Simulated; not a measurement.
## Ca: a faulty run and its cure

Someone meant to compute Ca with PBE, plane waves and PAW and wrote this input.

```yaml
crystal:
  lattice:
    - [1.971275995, -3.39549018, 0.0]
    - [1.971275995, 3.39549018, 0.0]
    - [0.0, 0.0, 6.50911174]
  atoms:
    - { symbol: Ca, position: [0.8355866, 0.1644134, 0.25] }
    - { symbol: Ca, position: [0.1644134, 0.8355866, 0.75] }
basis:
  ecutwfc: 90
kpoints:
  mp_grid: { grid: [12, 12, 8] }
hamiltonian:
  xc: pbe
scf:
  occupations: { method: gaussian, width: 0.1 }
output:
  forces: true
  stress: true
  eigenvalues: true
```

From the log (HF is the Harris–Foulkes energy, dr2 the density residual in eV):

```text
Crystal: 2 atoms, lattice volume = 87.137 Å³
Basis set: ecut = 90 eV, 149 PW (Γ), exchange–correlation on 30×30×48 points (8 copies of the dense FFT grid, shifted against one another)
Bands: 14, of which v1, the nominal top of the filled ones, is band 10 counted from 1 (9 counted from 0)
Symmetry: 8 space group operations
Space group: Cmcm (ITA 63), of the structure as read, at distance tolerance 4.4e-5 Å
k-points: 215 of 1152
Initial density: superposition of atomic densities, corrected by the library's trained network
SCF iter   1: HF=-3541.918993 eV  Δρ=2.67e-1  dr2=3.90e1
SCF iter   2: HF=-3526.777881 eV  Δρ=1.49e-1  dr2=1.30e1
SCF iter   3: HF=-3518.402727 eV  Δρ=1.20e-2  dr2=2.33e-1
SCF iter   4: HF=-3518.278979 eV  Δρ=3.56e-3  dr2=8.72e-3
   ...
SCF iter   7: HF=-3518.276908 eV  Δρ=3.39e-5  dr2=1.11e-6
SCF iter   8: HF=-3518.276908 eV  Δρ=1.15e-5  dr2=1.92e-7
SCF iter   9: F=-3518.276908 eV  HF=-3518.276908 eV  Δρ=2.23e-6  dr2=1.02e-8
the search or the solves at the SCF's close seem to have found levels that the self-consistency loop had missed (the run counts 1). By its estimate they hold under 1e-12 electrons; where the run keeps them, the occupations were computed again with them
SCF 1 converged in 9 iterations: F = -3518.276908 eV  dr2 = 1.02e-8
SCF converged after 9 iterations
Free energy (F): -3518.276908 eV
E sigma→0 (E₀):  -3518.274387 eV
Entropy (-TS):   -0.005043 eV (-2.521 meV/atom)
Fermi energy:    6.055689 eV
--- Forces (eV/Å), atoms counted from 1 ---
  atom   1  Ca     0.00000000     0.00278177     0.00000000
  atom   2  Ca     0.00000000    -0.00278177    -0.00000000
--- Stress (GPa, compression-positive) ---
       -3.314663       0.000000      -0.000000
        0.000000      -3.185477      -0.000000
       -0.000000      -0.000000      -3.328679
  P = ⅓ Tr σ = -3.2763 GPa (-32.763 kbar)
```

Question: The run finished without an error. What is wrong all the same?

Answer: The fault is a cutoff far under the potentials' need. The plane waves can't represent the pseudo-wavefunctions. The cure is the recommended cutoff.

Mended input, as a difference:

```diff
 basis:
-  ecutwfc: 90
+  ecutwfc: 420
```

Result of the mended run: a largest force of 0.016 eV/Å, no gap. The faulty run's energy lay 57.72 eV per atom higher.

This form isn't the element's structure at ambient conditions.

Timing: of two timed runs behind this (PBE single point; inputs of 2 atoms), the shorter took 1.6 s of wall time and the longer 6.7 s, on 2 threads (processor not recorded). The program was a development build.
